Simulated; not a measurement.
# Band structure of GdPd₃

```
Gd Pd
1.0
     4.08000    0.00000    0.00000
     0.00000    4.08000    0.00000
     0.00000    0.00000    4.08000
Gd Pd
1 3
Direct
  0.00000 0.00000 0.00000
  0.00000 0.50000 0.50000
  0.50000 0.00000 0.50000
  0.50000 0.50000 0.00000
```

Atoms are numbered in the order listed.

The geometry is COD entry 1522422, unchecked; take it as a test cell.

Semilocal functionals without a Hubbard term describe localised f shells poorly; where the shell is localised, the real material differs.

Other magnetic orders may lie lower; this is the state that the run reached.

Spin–orbit coupling is left out, though it moves levels of the heavy atoms by tenths of an eV or more.

Level of theory: DFT, PBE, all-electron LAPW, scalar-relativistic.

Settings: a Γ-centred 10×10×10 k mesh, Fermi–Dirac smearing of 0.08 eV, basis error target 1 meV/atom, spin-polarised from start moments Gd1 7 μB, ending with a cell moment of 7.07 μB.

Points in fractions of the reciprocal vectors of this cell: Γ (0, 0, 0), X (0, 0.5, 0), M (0.5, 0.5, 0), R (0.5, 0.5, 0.5). The path joins them by straight lines in the order Γ–X–M–Γ–R–X–R–M; legs that retrace an earlier one aren't tabulated. Energies are in eV from the Fermi level.

(1) List the spin-down levels at R between -14 and 8 eV.

(2) List the spin-down levels at Γ between -14 and 8 eV.

(3) List the spin-up levels at M between -14 and 8 eV.

(4) What is the band gap?

## Answers

(1) -4.66 (×3), -4.24, -2.88 (×3), -2.20 (×3), -2.02 (×2), -0.43 (×3), 0.35, 1.42 (×3), 1.57 (×3), 2.04, 2.72 (×3), 2.86 (×3), 6.78 (×2).

(2) -6.18, -4.85 (×2), -4.48, -4.39 (×3), -2.34 (×3), -1.07 (×2), -0.57, -0.11 (×3), 1.45 (×3), 1.48 (×3), 1.58, 4.02 (×2), 4.22 (×3), 7.02 (×3).

(3) -3.98 (×2), -3.92, -3.76, -3.67 (×2), -3.64, -3.19 (×2), -3.17, -2.91 (×2), -2.75 (×2), -2.73, -2.58, -2.57 (×2), -2.12, -1.79 (×2), -1.46, -1.39, -0.99, 2.12 (×2), 2.92 (×2), 4.46, 6.71, 7.11.

(4) none: bands cross the Fermi level, a metal.

Time and hardware: the run behind this (4 atoms in its input) took 8 min of wall time on one thread (processor not recorded). The program was a development build.
